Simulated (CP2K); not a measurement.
# SiC (Moissanite 3C) (F-43m) in CP2K: settings compared

Aim: see how the results for SiC (Moissanite 3C) move with the level of theory and the settings. Levels: PBE, LDA, PBEsol, r2SCAN, TB-mBJ. Tasks: band structure.

Program: CP2K 2026.2. These are calculated values, not measurements. Logs are shortened: lines on timing, memory, paths and dates and some standing lists are left out, and cuts for length are marked.

**What was measured.**

“Insight into the structural, elastic and electronic properties of a new orthorhombic 6O-SiC polytype”, 2020, pmc:7200658 quotes, for a bulk crystal of SiC: band gap 2.4 eV (indirect).

The results are compared with them further down.

**1. Starting point**

The structure is cubic, space group F-43m (No. 216). The conventional cell has a = 4.358 Å, b = 4.358 Å, c = 4.358 Å, α = 90.00°, β = 90.00°, γ = 90.00°. Around Si (site symmetry -43m) lie 4 C at 1.89 Å. C (site symmetry -43m) is surrounded by 4 Si at 1.89 Å.

**2. Band structure, PBE**

sic_bands.inp

```
&GLOBAL
  PROJECT sic_bands
  RUN_TYPE ENERGY_FORCE
  PRINT_LEVEL LOW
&END GLOBAL
&FORCE_EVAL
  METHOD QS
  STRESS_TENSOR ANALYTICAL
  &DFT
    BASIS_SET_FILE_NAME BASIS_MOLOPT_UZH
    POTENTIAL_FILE_NAME POTENTIAL_UZH
    &MGRID
      CUTOFF 450
      REL_CUTOFF 60
      NGRIDS 4
    &END MGRID
    &QS
      METHOD GPW
      EPS_DEFAULT 1.0E-9
    &END QS
    &KPOINTS
      SCHEME MONKHORST-PACK 10 10 10
      GAMMA_CENTERED T
      SYMMETRY T
      SYMMETRY_BACKEND SPGLIB
    &END KPOINTS
    &SCF
      SCF_GUESS ATOMIC
      EPS_SCF 1.0E-6
      MAX_SCF 100
      ADDED_MOS 10
      CHOLESKY OFF
      EPS_EIGVAL 1.0E-7
      &DIAGONALIZATION ON
        ALGORITHM STANDARD
      &END DIAGONALIZATION
      &MIXING ON
        METHOD BROYDEN_MIXING
        ALPHA 0.4
        BETA 1.5
        NBUFFER 8
      &END MIXING
      &SMEAR ON
        METHOD FERMI_DIRAC
        ELECTRONIC_TEMPERATURE [K] 580.226
      &END SMEAR
    &END SCF
    &XC
      &XC_FUNCTIONAL PBE
      &END XC_FUNCTIONAL
    &END XC
    &PRINT
      &KPOINTS ON
      &END KPOINTS
      &MULLIKEN ON
      &END MULLIKEN
      &MO ON
        ENERGIES T
        OCCUPATION_NUMBERS T
        &EACH
          QS_SCF 0
        &END EACH
        ADD_LAST NUMERIC
      &END MO
      &BAND_STRUCTURE
        FILE_NAME bands.bs
        ADDED_MOS 4
        &KPOINT_SET
          UNITS B_VECTOR
          NPOINTS 10
          SPECIAL_POINT GAMMA 0.00000000 0.00000000 0.00000000
          SPECIAL_POINT X 0.50000000 0.00000000 0.50000000
          SPECIAL_POINT W 0.50000000 0.25000000 0.75000000
          SPECIAL_POINT K 0.37500000 0.37500000 0.75000000
          SPECIAL_POINT GAMMA 0.00000000 0.00000000 0.00000000
          SPECIAL_POINT L 0.50000000 0.50000000 0.50000000
          SPECIAL_POINT U 0.62500000 0.25000000 0.62500000
          SPECIAL_POINT W 0.50000000 0.25000000 0.75000000
          SPECIAL_POINT L 0.50000000 0.50000000 0.50000000
          SPECIAL_POINT K 0.37500000 0.37500000 0.75000000
        &END KPOINT_SET
        &KPOINT_SET
          UNITS B_VECTOR
          NPOINTS 10
          SPECIAL_POINT U 0.62500000 0.25000000 0.62500000
          SPECIAL_POINT X 0.50000000 0.00000000 0.50000000
        &END KPOINT_SET
      &END BAND_STRUCTURE
    &END PRINT
  &END DFT
  &SUBSYS
    &CELL
      ABC 3.0815713524 3.0815713524 3.0815713524
      ALPHA_BETA_GAMMA 60.0000000002 59.9999999998 60.0000000004
      PERIODIC XYZ
    &END CELL
    &COORD
      SCALED
      Si  0.0000000000 0.0000000000 0.0000000000
      C   0.7500000000 0.7500000000 0.7500000000
    &END COORD
    &KIND Si
      BASIS_SET TZVP-MOLOPT-PBE-GTH-q4
      POTENTIAL GTH-PBE-q4
    &END KIND
    &KIND C
      BASIS_SET TZVP-MOLOPT-PBE-GTH-q4
      POTENTIAL GTH-PBE-q4
    &END KIND
    &PRINT
      &ATOMIC_COORDINATES ON
      &END ATOMIC_COORDINATES
      &CELL ON
      &END CELL
      &SYMMETRY ON
      &END SYMMETRY
    &END PRINT
  &END SUBSYS
  &PRINT
    &FORCES ON
    &END FORCES
    &STRESS_TENSOR ON
    &END STRESS_TENSOR
  &END PRINT
&END FORCE_EVAL
```

Potentials or basis: POTENTIAL_UZH Si GTH-PBE-q4, C GTH-PBE-q4; TZVP-MOLOPT-PBE-GTH basis.

The run is started by

```bash
> OMP_NUM_THREADS=2 cp2k.psmp -i sic_bands.inp -o sic_bands.out
```

sic_bands.out:

```text

 CP2K| version string:                                       CP2K version 2026.2
 CP2K| Input file name                                             sic_bands.inp

 GLOBAL| Force Environment number                                              1
 GLOBAL| Basis set file name                                    BASIS_MOLOPT_UZH
 GLOBAL| Potential file name                                       POTENTIAL_UZH
 GLOBAL| MM Potential file name                                     MM_POTENTIAL
 GLOBAL| Coordinate file name                                      __STD_INPUT__
 GLOBAL| Method name                                                        CP2K
 GLOBAL| Project name                                                  sic_bands
 GLOBAL| Run type                                                   ENERGY_FORCE
 GLOBAL| FFT library                                                       FFTW3
[... 5 lines left out ...]
 GLOBAL| Global print level                                                  LOW
 GLOBAL| Total number of message passing processes                             1
 GLOBAL| Number of threads for this process                                    2
 GLOBAL| CPU model name                                                  UNKNOWN

 CELL| Volume [angstrom^3]:                                            20.691963
 CELL| Vector a [angstrom]:       3.082     0.000     0.000   |a| =     3.081571
 CELL| Vector b [angstrom]:       1.541     2.669     0.000   |b| =     3.081571
 CELL| Vector c [angstrom]:       1.541     0.890     2.516   |c| =     3.081571
 CELL| Angle (b,c), alpha [degree]:                                    60.000000
 CELL| Angle (a,c), beta  [degree]:                                    60.000000
 CELL| Angle (a,b), gamma [degree]:                                    60.000000
 CELL| Numerically orthorhombic:                                              NO
 CELL| Periodicity                                                           XYZ

 CELL_REF| Volume [angstrom^3]:                                        20.691963
 CELL_REF| Vector a [angstrom     3.082     0.000     0.000   |a| =     3.081571
 CELL_REF| Vector b [angstrom     1.541     2.669     0.000   |b| =     3.081571
 CELL_REF| Vector c [angstrom     1.541     0.890     2.516   |c| =     3.081571
 CELL_REF| Angle (b,c), alpha [degree]:                                60.000000
 CELL_REF| Angle (a,c), beta  [degree]:                                60.000000
 CELL_REF| Angle (a,b), gamma [degree]:                                60.000000
 CELL_REF| Numerically orthorhombic:                                          NO
 CELL_REF| Periodicity                                                       XYZ
[... 10 lines left out ...]

  Total number of            - Atomic kinds:                                   2
                             - Atoms:                                          2
                             - Shell sets:                                     2
                             - Shells:                                        14
                             - Primitive Cartesian functions:                  9
                             - Cartesian basis functions:                     36
                             - Spherical basis functions:                     34
[... 152 lines left out ...]
 MO|      8               0.697439              18.978273               0.000000
 MO|      9               0.923026              25.116815               0.000000
 MO|     10               0.923027              25.116835               0.000000
 MO|     11               0.973149              26.480722               0.000000
 MO|     12               1.150834              31.315784               0.000000
 MO|     13               1.184906              32.242943               0.000000
[... 261 lines left out ...]
 MO|      4               0.172807               4.702325               2.000000
 MO|      5               0.411132              11.187460               0.000000
 MO|      6               0.510860              13.901218               0.000000
 MO|      7               0.722578              19.662342               0.000000
 MO|      8               0.783906              21.331171               0.000000
 MO|      9               0.823201              22.400440               0.000000
 MO|     10               1.002563              27.281137               0.000000
 MO|     11               1.116073              30.369883               0.000000
 MO|     12               1.197241              32.578582               0.000000
 MO|     13               1.241391              33.779965               0.000000
 MO|     14               1.372519              37.348134               0.000000
 MO| Sum:                                                               8.000000
 MO| E(Fermi):            0.323741 a.u.          8.809454 eV
 MO| Band gap:            0.238324 a.u.          6.485135 eV

 [... the levels of further k-points ...]

 !-----------------------------------------------------------------------------!
                     Mulliken Population Analysis

 #  Atom  Element  Kind  Atomic population                           Net charge
       1     Si       1          3.606266                              0.393734
       2     C        2          4.393734                             -0.393734
 # Total charge                              8.000000                  0.000000

 !-----------------------------------------------------------------------------!

 KPOINTS| Band Structure Calculation
 KPOINTS| Number of k-point sets                                               2
 KPOINTS| Number of added MOs/bands                                            4
 KPOINTS| Number of k-points in set    1                                      91
 KPOINTS| In units of b-vector [2pi/Bohr]
 KPOINTS| Special point     1       GAMMA     0.000000     0.000000     0.000000
 KPOINTS| Special point     2           X     0.500000     0.000000     0.500000
 KPOINTS| Special point     3           W     0.500000     0.250000     0.750000
 KPOINTS| Special point     4           K     0.375000     0.375000     0.750000
 KPOINTS| Special point     5       GAMMA     0.000000     0.000000     0.000000
 KPOINTS| Special point     6           L     0.500000     0.500000     0.500000
 KPOINTS| Special point     7           U     0.625000     0.250000     0.625000
 KPOINTS| Special point     8           W     0.500000     0.250000     0.750000
 KPOINTS| Special point     9           L     0.500000     0.500000     0.500000
 KPOINTS| Special point    10           K     0.375000     0.375000     0.750000
 KPOINTS| Number of k-points in set    2                                      11
 KPOINTS| In units of b-vector [2pi/Bohr]
 KPOINTS| Special point     1           U     0.625000     0.250000     0.625000
 KPOINTS| Special point     2           X     0.500000     0.000000     0.500000

 ENERGY| Total FORCE_EVAL ( QS ) energy [hartree]             -9.646015004754483

 FORCES| Atomic forces [hartree/bohr]
 FORCES|   Atom     x               y               z               |f|
 FORCES|      1  1.07501427E-08 -1.42785884E-08 -4.84088652E-08   5.16029251E-08
 FORCES|      2  1.05808521E-07 -2.90197891E-08  1.32129237E-07   1.71743199E-07
 FORCES| Sum     1.16558663E-07 -4.32983775E-08  8.37203720E-08
 FORCES| Total atomic force                                       1.49899207E-07

 STRESS| Analytical stress tensor [bar]
 STRESS|                        x                   y                   z
 STRESS|      x        2.65686910298E+04   1.33042766303E-01   1.70039326695E-01
 STRESS|      y        1.33042766303E-01   2.65684821013E+04   1.23844634471E+00
 STRESS|      z        1.70039326695E-01   1.23844634471E+00   2.65673164608E+04
 STRESS| 1/3 Trace                                             2.65681631973E+04
 STRESS| Determinant                                           1.87535974507E+13

 STRESS| Eigenvectors and eigenvalues of the analytical stress tensor [bar]
 STRESS|                        1                   2                   3
 STRESS| Eigenvalues   2.65665281158E+04   2.65686287734E+04   2.65693327028E+04
 STRESS|      x          -0.033635881238     -0.952392282757      0.303014137027
 STRESS|      y          -0.533398771821      0.273502620797      0.800426178130
 STRESS|      z           0.845194875584      0.134704328667      0.517204375586
```

bands.bs:

```text
# Set 1: 10 special points, 91 k-points, 18 bands
#  Special point 1          0.00000000     0.00000000     0.00000000  GAMMA
#  Special point 2          0.50000000     0.00000000     0.50000000  X
#  Special point 3          0.50000000     0.25000000     0.75000000  W
#  Special point 4          0.37500000     0.37500000     0.75000000  K
#  Special point 5          0.00000000     0.00000000     0.00000000  GAMMA
#  Special point 6          0.50000000     0.50000000     0.50000000  L
#  Special point 7          0.62500000     0.25000000     0.62500000  U
#  Special point 8          0.50000000     0.25000000     0.75000000  W
#  Special point 9          0.50000000     0.50000000     0.50000000  L
#  Special point 10         0.37500000     0.37500000     0.75000000  K
#  Point 1      Spin 1:     0.00000000     0.00000000     0.00000000       0.01098901
#   Band    Energy [eV]     Occupation
       1    -7.40729564     2.00000000
       2     8.01312805     2.00000000
       3     8.01313017     2.00000000
       4     8.01313044     2.00000000
       5    15.03676314     0.00000000
       6    15.37628933     0.00000000
[... 1410 lines left out ...]
      17    43.07093367     0.00000000
      18    51.26477704     0.00000000
#  Point 72     Spin 1:     0.50000000     0.27500000     0.72500000       0.01098901
#   Band    Energy [eV]     Occupation
       1    -2.22165926     2.00000000
       2     0.97715032     2.00000000
       3     2.83840551     2.00000000
       4     3.64814194     2.00000000
       5    13.42371540     0.00000000
       6    17.30047767     0.00000000
       7    17.82961971     0.00000000
       8    18.58902964     0.00000000
       9    22.10776502     0.00000000
      10    26.22923117     0
```

Run time: 40 s. Hardware: 2 threads of Arm Neoverse V1, shared host; peak memory 0.24 GiB.

Results:

| Item | Value |
| --- | --- |
| Free energy | -262.4814 eV |
| Pressure | 2.7 GPa |
| Band gap on the k mesh | 1.55 eV, indirect (least direct gap 4.73 eV) |
| Band gap along the path | 1.55 eV, indirect (least direct gap 4.73 eV) |
| Mulliken charges | Si +0.39; C -0.39 e |

Levels at the corners of the path, in eV from the valence-band top:
```
point  band 2  band 3  band 4  band 5  band 6  band 7
    Γ    0.00    0.00    0.00    7.02    7.36    7.36
    X   -7.82   -3.18   -3.18    1.55    4.38   14.10
    W   -7.03   -5.01   -4.69    5.43    9.55    9.96
    K   -7.29   -5.56   -2.59    3.27    7.95   12.20
    Γ    0.00    0.00    0.00    7.02    7.36    7.36
    L   -8.57   -1.04   -1.04    5.55    7.45    7.45
    U   -7.29   -5.56   -2.59    3.27    7.95   12.20
    W   -7.03   -5.01   -4.69    5.43    9.55    9.96
    L   -8.57   -1.04   -1.04    5.55    7.45    7.45
    K   -7.29   -5.56   -2.59    3.27    7.95   12.20
    U   -7.29   -5.56   -2.59    3.27    7.95   12.20
    X   -7.82   -3.18   -3.18    1.55    4.38   14.10
```

Caveat: Mulliken charges move with the basis; the basis of atomic orbitals isn't converged, which shifts pressures, moduli and gaps.

(Continued in part 2 of 3.)
